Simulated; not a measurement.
Point defect: H interstitial in AlP

Level of theory: DFT PBE, scalar-relativistic, plane waves, PAW. (420 eV cutoff, 2×2×2 k-mesh, shifted by half a step, Gaussian smearing of 0.01 eV, collinear spin in charge 0 alone)

Host crystal, relaxed:

```
Al P
1.0
     3.88762    0.00000    0.00000
    -1.94381    3.36678    0.00000
     0.00000    0.00000    6.38084
Al P
2 2
Direct
  0.33333 0.66667 0.00005
  0.66667 0.33333 0.50005
  0.33333 0.66667 0.37495
  0.66667 0.33333 0.87495
```

Supercell of 48 atoms, rows in host cell vectors: -2 0 -1; 2 2 -1; 0 -2 -1. Atoms relax at the host's cell, keeping the symmetry that the supercell leaves at the site. The cell is small, so energies carry finite-size errors of tenths of an eV. The host's Kohn–Sham gap is 1.96 eV. Atoms are taken from and returned to the elements' standard states. Charged cells are corrected for image charges with the computed static dielectric tensor (mean 10.5) and aligned with the host's potential at far atoms (alignment terms reach 0.05 eV). No band-filling term is added, and the Fermi level counts from the host's valence band top.

Defect: H interstitial at (0.000, 0.000, 0.179) of the host cell.

What is the formation energy of the neutral defect?

1.97 eV.

Does the neutral defect carry a moment, and how do its surroundings relax?

It changes the cell's moment by 1.00 μB. The nearest neighbours before are 3 Al at 2.52 Å, 3 P at 2.57 Å, 3 P at 2.96 Å; after relaxation the atoms near the site are 3 Al at 2.21 Å, 3 P at 2.59 Å; the largest move is 0.74 Å.

Charges +1, 0, -1 were computed. Which is stable where in the gap?

Among the charges computed the stable one is +1 at the valence band top, changing to -1 at 0.34 eV. Other sites of the defect weren't tried. Levels between neighbouring charges: (+1/0) 0.38 eV, (0/-1) 0.30 eV.

Timing: 7 of the runs behind this needed 1.9 s to 3.8 min of wall time each (median 5.6 s), on 1 to 4 threads of Arm Neoverse V1 or Intel Xeon 6975P-C (Granite Rapids), where recorded. Of these: PBE single point (48 atoms), 4.6 s on 4 threads; PBE relaxation (3 runs, 49 atoms), 85 s to 3.8 min each on 4 threads. Launch command of the longest: `dft run input.yaml --threads 4 --pin off --max-ram 6144MiB --backend cpu --events-out ev --progress --plain --runs-dir out`. This isn't a like-for-like benchmark. Some machines were shared with other jobs. The program was a development build.
